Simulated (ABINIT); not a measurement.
# Cu3Pd (P4/mmm) in ABINIT: reference runs

How does Cu3Pd come out in PBEsol? The cell is run as given.

Program: ABINIT 10.8.3 (patched build). These are calculated values, not measurements. Logs are shortened: lines on timing, memory, paths and dates and some standing lists are left out, and cuts for length are marked. The log counts tension as positive stress, the text compression.

## 1. The structure

It takes space group P4/mmm (No. 123, tetragonal). Conventional cell: a = 3.697 Å, b = 3.697 Å, c = 3.659 Å, α = 90.00°, β = 90.00°, γ = 90.00°. Around Pd (site symmetry 4/mmm) lie 12 Cu at 2.60 to 2.61 Å. Cu (site symmetry 4/mmm) has 8 Cu at 2.60 Å and 4 Pd at 2.61 Å as nearest neighbours. Cu (site symmetry mmm) is surrounded by 4 Pd at 2.60 Å and 8 Cu at 2.60 to 2.61 Å.

## 2. Single point, PBEsol

Contents of run.abi:

```
# Pseudopotentials
pp_dirpath "./"
pseudos "Pd.upf, Cu.upf"

# Structure
acell 3*1.0 Angstrom
rprim
     3.6970000000     0.0000000000     0.0000000000
     0.0000000000     3.6970000000     0.0000000000
     0.0000000000     0.0000000000     3.6590000000
ntypat 2
znucl 46 29
natom 4
typat 1 2 2 2
xcart
     0.0000000000     0.0000000000     0.0000000000
     1.8485000000     1.8485000000     0.0000000000
     1.8485000000     0.0000000000     1.8295000000
     0.0000000000     1.8485000000     1.8295000000 Angstrom

# Plane-wave basis
ecut 46.0

# k points
kptopt 1
ngkpt 7 7 7
nshiftk 1
shiftk 0.0 0.0 0.0

# Exchange and correlation
ixc -116133

# Bands and occupations
nband 45
occopt 3
tsmear 0.05 eV

# SCF cycle
nstep 100
tolvrs 1.0e-10

# Output
iomode 3
prtwf 0
prtden 0
prteig 0
prtebands 0
```

Potentials or basis: PseudoDojo NC SR PBEsol v0.4.1 standard.

Launch:

```sh
> mpirun --bind-to none -np 4 abinit run.abi > log 2>&1
```

run.abo:

```text
.Version 10.8.3 of ABINIT
 Symmetries : space group P4/m m m (#123); Bravais tP (primitive tetrag.)
================================================================================
 Values of the parameters that define the memory need of the present run
     intxc =       0    ionmov =       0      iscf =       7    lmnmax =       6
     lnmax =       6     mgfft =      45  mpssoang =       3    mqgrid =    3001
     natom =       4  nloc_mem =       1    nspden =       1   nspinor =       1
    nsppol =       1      nsym =      16    n1xccc =    2501    ntypat =       2
    occopt =       3   xclevel =       2
       mpw =        5052          nfft =       91125          nkpt =          40
================================================================================
================================================================================

--------------------------------------------------------------------------------
------------- Echo of variables that govern the present computation ------------
--------------------------------------------------------------------------------
 -outvars: echo values of preprocessed input variables --------
            acell      1.8897261259E+00  1.8897261259E+00  1.8897261259E+00 Bohr
              amu      1.06420000E+02  6.35460000E+01
             ecut      4.60000000E+01 Hartree
              ixc     -116133
         kptrlatt        7    0    0      0    7    0      0    0    7
          kptrlen      4.84015553E+01
            natom           4
            nband          45
            ngfft          45      45      45
             nkpt          40
            nstep         100
             nsym          16
           ntypat           2
           occopt           3
           prtden           0
        prtebands           0
           prteig           0
            prtwf           0
            rprim      3.6970000000E+00  0.0000000000E+00  0.0000000000E+00
                       0.0000000000E+00  3.6970000000E+00  0.0000000000E+00
                       0.0000000000E+00  0.0000000000E+00  3.6590000000E+00
          spgroup         123
           tolvrs      1.00000000E-10
           tsmear      1.83746611E-03 Hartree
            typat      1  2  2  2
           xangst      0.0000000000E+00  0.0000000000E+00  0.0000000000E+00
                       1.8485000000E+00  1.8485000000E+00  0.0000000000E+00
                       1.8485000000E+00  0.0000000000E+00  1.8295000000E+00
                       0.0000000000E+00  1.8485000000E+00  1.8295000000E+00
            xcart      0.0000000000E+00  0.0000000000E+00  0.0000000000E+00
                       3.4931587437E+00  3.4931587437E+00  0.0000000000E+00
                       3.4931587437E+00  0.0000000000E+00  3.4572539473E+00
                       0.0000000000E+00  3.4931587437E+00  3.4572539473E+00
             xred      0.0000000000E+00  0.0000000000E+00  0.0000000000E+00
                       5.0000000000E-01  5.0000000000E-01  0.0000000000E+00
                       5.0000000000E-01  0.0000000000E+00  5.0000000000E-01
                       0.0000000000E+00  5.0000000000E-01  5.0000000000E-01
            znucl       46.00000   29.00000

================================================================================

 chkinp: Checking input parameters for consistency.

================================================================================
== DATASET  1 ==================================================================

--- !DatasetInfo
iteration_state: {dtset: 1, }
dimensions: {natom: 4, nkpt: 40, mband: 45, nsppol: 1, nspinor: 1, nspden: 1, mpw: 5052, }
cutoff_energies: {ecut:  46.0, pawecutdg:  -1.0, }
electrons: {nelect:   7.50000000E+01, charge:   0.00000000E+00, occopt:   3.00000000E+00, tsmear:   1.83746611E-03, }
meta: {optdriver: 0, ionmov: 0, optcell: 0, iscf: 7, paral_kgb: 0, }
...

 Real(R)+Recip(G) space primitive vectors, cartesian coordinates (Bohr,Bohr^-1):
 R(1)=  6.9863175  0.0000000  0.0000000  G(1)=  0.1431369  0.0000000  0.0000000
 R(2)=  0.0000000  6.9863175  0.0000000  G(2)=  0.0000000  0.1431369  0.0000000
 R(3)=  0.0000000  0.0000000  6.9145079  G(3)=  0.0000000  0.0000000  0.1446235
 Unit cell volume ucvol=  3.3748767E+02 bohr^3
 Angles (23,13,12)=  9.00000000E+01  9.00000000E+01  9.00000000E+01 degrees

 getcut: wavevector=  0.0000  0.0000  0.0000  ngfft=  45  45  45
         ecut(hartree)=     46.000   => boxcut(ratio)=   2.06282

--- Pseudopotential description ------------------------------------------------
- pspini: atom type   1  psp file is ./Pd.upf
12 -116133 2 -1 1238                          pspcod,pspxc,lmax,lloc,mmax
     nproj     2     2     2

- pspini: atom type   2  psp file is ./Cu.upf
12 -116133 2 -1 1492                          pspcod,pspxc,lmax,lloc,mmax
     nproj     2     2     2

   6.83079648E+03                                ecore*ucvol(ha*bohr**3)
--------------------------------------------------------------------------------

================================================================================

--- !BeginCycle
iteration_state: {dtset: 1, }
solver: {iscf: 7, nstep: 100, nline: 4, wfoptalg: 0, }
tolerances: {tolvrs: 1.00E-10, }
...

     iter   Etot(hartree)      deltaE(h)  residm     vres2
 ETOT  1  -701.38563116723    -7.014E+02 4.210E-01 1.912E+03
 ETOT  2  -701.41056238938    -2.493E-02 2.755E-02 6.728E+03
 ETOT  3  -703.13782562112    -1.727E+00 1.479E-02 3.351E+02
 ETOT  4  -703.18083326681    -4.301E-02 6.219E-03 3.808E+02
 ETOT  5  -703.18845617797    -7.623E-03 2.867E-03 3.366E+02
 ETOT  6  -703.25034443620    -6.189E-02 3.430E-03 9.776E-01
 ETOT  7  -703.25040259341    -5.816E-05 3.533E-04 6.091E-01
 ETOT  8  -703.25046924244    -6.665E-05 4.863E-04 2.325E-01
 ETOT  9  -703.25050092232    -3.168E-05 3.037E-04 3.232E-02
 ETOT 10  -703.25050808482    -7.163E-06 1.518E-04 6.188E-04
 ETOT 11  -703.25050819721    -1.124E-07 2.363E-04 6.984E-06
 ETOT 12  -703.25050819853    -1.314E-09 1.237E-04 2.315E-07
 ETOT 13  -703.25050819856    -2.854E-11 1.093E-04 5.236E-10
 ETOT 14  -703.25050819855     1.035E-11 9.250E-05 8.779E-12

 At SCF step   14       vres2   =  8.78E-12 < tolvrs=  1.00E-10 =>converged.

 Cartesian components of stress tensor (hartree/bohr^3)
  sigma(1 1)=  1.48469441E-04  sigma(3 2)=  0.00000000E+00
  sigma(2 2)=  1.48469441E-04  sigma(3 1)=  0.00000000E+00
  sigma(3 3)=  1.30476732E-04  sigma(2 1)=  0.00000000E+00

--- !ResultsGS
iteration_state: {dtset: 1, }
comment   : Summary of ground state results
lattice_vectors:
- [  6.9863175,   0.0000000,   0.0000000, ]
- [  0.0000000,   6.9863175,   0.0000000, ]
- [  0.0000000,   0.0000000,   6.9145079, ]
lattice_lengths: [   6.98632,    6.98632,    6.91451, ]
lattice_angles: [ 90.000,  90.000,  90.000, ] # degrees, (23, 13, 12)
lattice_volume:   3.3748767E+02
convergence: {deltae:  1.035E-11, res2:  8.779E-12, residm:  9.250E-05, diffor: null, }
etotal    :  -7.03250508E+02
entropy   :   0.00000000E+00
fermie    :   3.87241905E-01
cartesian_stress_tensor: # hartree/bohr^3
- [  1.48469441E-04,   0.00000000E+00,   0.00000000E+00, ]
- [  0.00000000E+00,   1.48469441E-04,   0.00000000E+00, ]
- [  0.00000000E+00,   0.00000000E+00,   1.30476732E-04, ]
pressure_GPa:  -4.1917E+00
xred      :
- [  0.0000E+00,   0.0000E+00,   0.0000E+00, Pd]
- [  5.0000E-01,   5.0000E-01,   0.0000E+00, Cu]
- [  5.0000E-01,   0.0000E+00,   5.0000E-01, Cu]
- [  0.0000E+00,   5.0000E-01,   5.0000E-01, Cu]
cartesian_forces: # hartree/bohr
- [ -0.00000000E+00,  -0.00000000E+00,  -0.00000000E+00, ]
- [ -0.00000000E+00,  -0.00000000E+00,  -0.00000000E+00, ]
- [ -0.00000000E+00,  -0.00000000E+00,  -0.00000000E+00, ]
- [ -0.00000000E+00,  -0.00000000E+00,  -0.00000000E+00, ]
force_length_stats: {min:   0.00000000E+00, max:   0.00000000E+00, mean:   0.00000000E+00, }
...

 Integrated electronic density in atomic spheres:
 ------------------------------------------------
 Atom  Sphere_radius  Integrated_density
    1        2.00000         15.28013852
    2        2.00000         17.33292447
    3        2.00000         17.34028820
    4        2.00000         17.34028820
================================================================================

 ----iterations are completed or convergence reached----

 Mean square residual over all n,k,spin=   13.085E-08; max=  92.498E-06
 reduced coordinates (array xred) for    4 atoms
       0.000000000000      0.000000000000      0.000000000000
       0.500000000000      0.500000000000      0.000000000000
       0.500000000000      0.000000000000      0.500000000000
       0.000000000000      0.500000000000      0.500000000000
 rms dE/dt=  0.0000E+00; max dE/dt=  0.0000E+00; dE/dt below (all hartree)
    1       0.000000000000      0.000000000000      0.000000000000
    2       0.000000000000      0.000000000000      0.000000000000
    3       0.000000000000      0.000000000000      0.000000000000
    4       0.000000000000      0.000000000000      0.000000000000

 cartesian coordinates (angstrom) at end:
    1      0.00000000000000     0.00000000000000     0.00000000000000
    2      1.84850000000000     1.84850000000000     0.00000000000000
    3      1.84850000000000     0.00000000000000     1.82950000000000
    4      0.00000000000000     1.84850000000000     1.82950000000000

 cartesian forces (hartree/bohr) at end:
    1     -0.00000000000000    -0.00000000000000    -0.00000000000000
    2     -0.00000000000000    -0.00000000000000    -0.00000000000000
    3     -0.00000000000000    -0.00000000000000    -0.00000000000000
    4     -0.00000000000000    -0.00000000000000    -0.00000000000000
 frms,max,avg= 0.0000000E+00 0.0000000E+00   0.000E+00  0.000E+00  0.000E+00 h/b

 cartesian forces (eV/Angstrom) at end:
    1     -0.00000000000000    -0.00000000000000    -0.00000000000000
    2     -0.00000000000000    -0.00000000000000    -0.00000000000000
    3     -0.00000000000000    -0.00000000000000    -0.00000000000000
    4     -0.00000000000000    -0.00000000000000    -0.00000000000000
 frms,max,avg= 0.0000000E+00 0.0000000E+00   0.000E+00  0.000E+00  0.000E+00 e/A
 length scales=  1.889726125908  1.889726125908  1.889726125908 bohr
              =  1.000000000000  1.000000000000  1.000000000000 angstroms
 Fermi (or HOMO) energy (hartree) =   0.38724   Average Vxc (hartree)=  -0.50370
 Eigenvalues (hartree) for nkpt=  40  k points:
 kpt#   1, nband= 45, wtk=  0.00292, kpt=  0.0000  0.0000  0.0000 (reduced coord)
  -3.72471   -3.72420   -3.72404   -2.70457   -2.16639   -2.16611   -2.16611   -2.16424
  -2.16424   -2.16404   -2.16375   -2.16370   -2.16370   -1.44661   -1.44661   -1.44660
   0.06517    0.19663    0.19681    0.22433    0.22450    0.22450    0.22890    0.28838
   0.28838    0.29049    0.32193    0.32373    0.34088    0.34476    0.34541    0.34541
   0.35766    0.35799    0.37199    0.37369    0.37369    0.45721    0.45721    0.46505
   0.68825    0.68849    0.69803    0.82922    0.82941
      occupation numbers for kpt#   1
   2.00000    2.00000    2.00000    2.00000    2.00000    2.00000    2.00000    2.00000
   2.00000    2.00000    2.00000    2.00000    2.00000    2.00000    2.00000    2.00000
   2.00000    2.00000    2.00000    2.00000    2.00000    2.00000    2.00000    2.00000
   2.00000    2.00000    2.00000    2.00000    2.00000    2.00000    2.00000    2.00000
   2.00000    2.00000    1.99950    1.99875    1.99875    0.00000    0.00000    0.00000
   0.00000    0.00000    0.00000    0.00000    0.00000
 prteigrs : prtvol=0 or 1, do not print more k-points.

--- !EnergyTerms
iteration_state     : {dtset: 1, }
comment             : Components of total free energy in Hartree
kinetic             :  3.06419128997428E+02
hartree             :  1.96933068717172E+02
xc                  : -8.98347184028666E+01
Ewald energy        : -4.63147577188638E+02
psp_core            :  2.02401363266112E+01
local_psp           : -5.74630234072409E+02
non_local_psp       : -9.92298988297012E+01
internal            : -7.03250094452404E+02
'-kT*entropy'       : -4.13746142405903E-04
total_energy        : -7.03250508198547E+02
total_energy_eV     : -1.91364212062731E+04
band_energy         : -6.30273577867297E+01
...

 Cartesian components of stress tensor (hartree/bohr^3)
  sigma(1 1)=  1.48469441E-04  sigma(3 2)=  0.00000000E+00
  sigma(2 2)=  1.48469441E-04  sigma(3 1)=  0.00000000E+00
  sigma(3 3)=  1.30476732E-04  sigma(2 1)=  0.00000000E+00

-Cartesian components of stress tensor (GPa)         [Pressure= -4.1917E+00 GPa]
- sigma(1 1)=  4.36812175E+00  sigma(3 2)=  0.00000000E+00
- sigma(2 2)=  4.36812175E+00  sigma(3 1)=  0.00000000E+00
- sigma(3 3)=  3.83875798E+00  sigma(2 1)=  0.00000000E+00

== END DATASET(S) ==============================================================
================================================================================

 -outvars: echo values of variables after computation  --------
            acell      1.8897261259E+00  1.8897261259E+00  1.8897261259E+00 Bohr
           etotal     -7.0325050820E+02
            fcart     -0.0000000000E+00 -0.0000000000E+00 -0.0000000000E+00
                      -0.0000000000E+00 -0.0000000000E+00 -0.0000000000E+00
                      -0.0000000000E+00 -0.0000000000E+00 -0.0000000000E+00
                      -0.0000000000E+00 -0.0000000000E+00 -0.0000000000E+00
            rprim      3.6970000000E+00  0.0000000000E+00  0.0000000000E+00
                       0.0000000000E+00  3.6970000000E+00  0.0000000000E+00
                       0.0000000000E+00  0.0000000000E+00  3.6590000000E+00
           strten      1.4846944071E-04  1.4846944071E-04  1.3047673179E-04
                       0.0000000000E+00  0.0000000000E+00  0.0000000000E+00
           xangst      0.0000000000E+00  0.0000000000E+00  0.0000000000E+00
                       1.8485000000E+00  1.8485000000E+00  0.0000000000E+00
                       1.8485000000E+00  0.0000000000E+00  1.8295000000E+00
                       0.0000000000E+00  1.8485000000E+00  1.8295000000E+00
             xred      0.0000000000E+00  0.0000000000E+00  0.0000000000E+00
                       5.0000000000E-01  5.0000000000E-01  0.0000000000E+00
                       5.0000000000E-01  0.0000000000E+00  5.0000000000E-01
                       0.0000000000E+00  5.0000000000E-01  5.0000000000E-01
 Calculation completed.
```

It took 2.1 min on 4 MPI ranks of Arm Neoverse V1, shared host; peak memory 0.44 GiB.

Results:

```
Free energy                                           : -19136.4212 eV
Pressure                                              : -4.2 GPa
Band gap on the k mesh                                : none (metal or under the smearing width)
Valence electrons inside the program's atomic spheres : Pd 15.28; Cu 17.33, 17.34
```
